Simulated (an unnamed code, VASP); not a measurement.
This is a calculation of GaP for the unnamed code.

The input input.yaml:

```yaml
crystal:
  lattice:
    - [3.8417188846, 0.0, 0.0]
    - [-1.9208594423, 3.3270261483, 0.0]
    - [0.0, 0.0, 6.33293273]
  atoms:
    - { symbol: Ga, position: [0.3333333333, 0.6666666667, 5.449e-05] }
    - { symbol: Ga, position: [0.6666666667, 0.3333333333, 0.50005449] }
    - { symbol: P, position: [0.3333333333, 0.6666666667, 0.37394551] }
    - { symbol: P, position: [0.6666666667, 0.3333333333, 0.87394551] }
hamiltonian:
  xc: pbe
  pseudopotentials: { kind: paw }
kpoints:
  mp_grid: { grid: [8, 8, 4] }
scf:
  occupations: { method: gaussian, width: 0.011 }
output:
  forces: true
  stress: true
  eigenvalues: true
```

Potentials or basis: unnamed-code PAW.

Run with:

```sh
$ dft run input.yaml --threads 2 --pin off --max-ram 5632MiB --backend cpu --events-out ev --progress --plain --runs-dir out
```

Task: Translate it to VASP 6.6.1. Potentials there: VASP PAW PBE potentials, release 64 (Ga_d, P).

Result: As run (the cutoff follows the program's own potentials):

The input INCAR:

```
PREC = Accurate
ENCUT = 520
EDIFF = 1E-7
ISMEAR = 0
SIGMA = 0.011
LREAL = False
LASPH = True
NELM = 60
ALGO = Normal
ISIF = 2
LWAVE = False
LCHARG = False
GGA = PE
```

Contents of KPOINTS:

```
regular mesh
0
Gamma
  8 8 4
```

File POSCAR:

```
GaP
1.0
    3.8417188846      0.0000000000      0.0000000000
   -1.9208594423      3.3270261483      0.0000000000
    0.0000000000      0.0000000000      6.3329327300
Ga P
2 2
Direct
    0.3333333333      0.6666666667      0.0000544900
    0.6666666667      0.3333333333      0.5000544900
    0.3333333333      0.6666666667      0.3739455100
    0.6666666667      0.3333333333      0.8739455100
```

Potentials or basis: VASP PAW PBE potentials, release 64 (Ga_d, P).

The run is started by

```sh
$ cat potpaw_PBE.64/Ga_d/POTCAR potpaw_PBE.64/P/POTCAR > POTCAR
$ mpirun -np 1 vasp_std > vasp.out
```

Both were run:

|  | VASP | unnamed code | unnamed code less VASP |
| --- | --- | --- | --- |
| gap on the k mesh at the Fermi level (eV) | 1.37 | 1.37 | +0.002 |
| least direct gap on the mesh (eV) | 1.37 | 1.37 | +0.002 |
| pressure (GPa) | 2.5 | 2.5 | +0.02 |

With one functional, cell and mesh, what is left measures potentials, basis and numerics.

A k mesh can miss the band edges.

Cost of the runs:

- unnamed code: 6.7 s of wall time on 2 threads of an AMD EPYC (Zen 3), started by `dft run input.yaml --threads 2 --pin off --max-ram 5632MiB --backend cpu --events-out ev --progress --plain --runs-dir out`.

Each time is that of a single run on a shared host, so it is rough. A run may also have computed things that aren't shown. The unnamed code was a development build.
